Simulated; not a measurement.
Here is a calculation.

input.yaml

```yaml
crystal:
  lattice:
    - [1.64100443, -2.31804545, 0.0]
    - [1.64100443, 2.31804545, 0.0]
    - [0.0, 0.0, 4.64594597]
  atoms:
    - { symbol: Nb, position: [0.0, 0.0, 0.0] }
    - { symbol: Ti, position: [0.5, 0.5, 0.5] }
hamiltonian:
  xc: pbesol
  pseudopotentials: { kind: paw, source: dft }
kpoints:
  mp_grid: { grid: [10, 10, 6] }
  band_path:
    path:
      - [[0.0, 0.0, 0.0], [0.3752897728, 0.3752897728, 0.0], [0.0, 0.5, 0.0], [0.0, 0.5, 0.5], [0.3752897728, 0.3752897728, 0.5], [0.0, 0.0, 0.5], [0.0, 0.0, 0.0], [-0.5, 0.5, 0.0], [-0.3752897728, 0.6247102272, 0.0], [-0.3752897728, 0.6247102272, 0.5], [-0.5, 0.5, 0.5], [-0.5, 0.5, 0.0]]
      - [[0.0, 0.0, 0.5], [-0.5, 0.5, 0.5]]
    npoints: 14
scf:
  occupations: { method: fermi_dirac, width: 0.05 }
  n_extra_bands: 6
output:
  forces: true
  stress: true
  eigenvalues: true
  fatbands: true
```

Potentials or basis: built-in PAW earlier set.

The run is started by

```sh
$ dft run input.yaml --threads 2 --pin off --max-ram 5632MiB --backend cpu --events-out ev --progress --plain --runs-dir out
```

Problem. Estimate the pressure.

Solution. -5.8 GPa.

Problem. What does it give for the band gap on the k mesh?

Solution. None (metal or under the smearing width).

Stress tensor (GPa, compression positive):
```
-6.40  0.00  0.00
 0.00 -5.66  0.00
 0.00  0.00 -5.45
```

Caveat: the PAW data sets come from PBE, with cores solved anew for the run's functional, which leaves a small shift of forces and pressure.

The PBEsol band structure behind this (2 atoms in its input) needed 25 s on 2 threads of AMD EPYC (Zen 3), with a peak memory of 0.48 GiB. The host was shared, so the time is rough. The program was a development build.
